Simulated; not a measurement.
**KThCuS₃: do the settings matter for the field gradients?**

Cell: a measured structure from the Crystallography Open Database (COD) (listed for 571 K), atoms as given.

Space group Cmcm (No. 63); a = 4.0763, b = 13.8640, c = 10.5410 Å.

| site | Wyckoff | site symmetry | x | y | z |
| --- | --- | --- | --- | --- | --- |
| K | 4c | m2m | 0.5000 | 0.2432 | 0.7500 |
| Th | 4a | 2/m.. | 0.0000 | 0.0000 | 0.5000 |
| Cu | 4c | m2m | 0.5000 | 0.0334 | 0.2500 |
| S7 | 4c | m2m | 0.5000 | 0.4345 | 0.2500 |
| S9 | 8f | m.. | 0.5000 | 0.1272 | 0.4339 |

One atom of each set is listed; the run and its k-mesh use a cell of 12 atoms with edges of 7.23, 7.23, 10.54 Å.

Reference run. All values are calculated (DFT, PBE, plane waves and PAW, scalar-relativistic, 420 eV cutoff, Γ-centred 7×7×3 k-points, Fermi–Dirac smearing 0.02 eV), not measured.

Q: The input is changed as follows: `scf.occupations.method`: fermi_dirac → methfessel_paxton; `scf.occupations.width`: 0.02 → 0.05. What happens to V_zz (10²¹ V/m²) and η?

A: 

```json
{"site": "K", "V_zz reference": "-0.43", "η reference": "0.60", "V_zz changed": "-0.43", "η changed": "0.60"}
{"site": "Th", "V_zz reference": "-14.82", "η reference": "0.78", "V_zz changed": "-14.82", "η changed": "0.78"}
{"site": "Cu", "V_zz reference": "-0.69", "η reference": "0.15", "V_zz changed": "-0.69", "η changed": "0.15"}
{"site": "S7", "V_zz reference": "5.72", "η reference": "0.70", "V_zz changed": "5.72", "η changed": "0.70"}
{"site": "S9", "V_zz reference": "6.28", "η reference": "0.11", "V_zz changed": "6.28", "η changed": "0.11"}
```

All printed values agree. The gap of 2.1 eV is far wider than the smearing, so the levels stay full or empty whatever the smearing's form; with a small gap this would fail. SCF iterations: 9 and 9.

On the reference run: Spin–orbit coupling is left out, which shifts gradients on Th by tens of per cent.

Of two timed runs behind this (inputs of 12 atoms), the shorter took 56 s of wall time and the longer 57 s, on one thread of Arm Neoverse V2. Launch command: `dft run input.yaml --threads 1 --pin off --max-ram 3072MiB --backend cpu --events-out ev --progress --plain --runs-dir out`. The hosts were shared, and the program was a development build.
